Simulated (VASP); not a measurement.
Crystal: GdAg.

```
Ag Gd
1.0
     3.65300    0.00000    0.00000
     0.00000    3.65300    0.00000
     0.00000    0.00000    3.65300
Ag Gd
1 1
Direct
  0.00000 0.00000 0.00000
  0.50000 0.50000 0.50000
```

Base run:

| Item | Value |
| --- | --- |
| Program | VASP 6.6.1 |
| Functional | PBE |
| Potentials or basis | VASP PAW PBE potentials, release 64 (Ag, Gd) |
| Cutoff | 520 eV |
| k mesh | 7 × 7 × 7 |
| Occupations | gaussian, width 0.1 eV |
| Spin | collinear spin, typed start |
| Starting moments | [0.0, 10.57] μB |
| Fixed moment | 10.57 μB |

Its results: pressure 7.6 GPa; site moments Ag +0.58; Gd +7.67 μB.

Q: The run is repeated on the same cell with these changes: fixed moment from 10.57 μB to 5.28 μB; moments at the start from [0.0, 10.57] to [0.0, 5.28]. What comes out?

A: Pressure 3.6 GPa; site moments Ag -0.23; Gd +6.27 μB.

Caveats: the total moment is fixed, so each spin has its own Fermi level.

Time and hardware: of two timed runs behind this (PBE single point; inputs of 2 atoms), the shorter took 32 s of wall time and the longer 40 s, on one MPI rank of Intel Xeon 6975P-C (Granite Rapids). The hosts were shared with other jobs, which can slow a run.
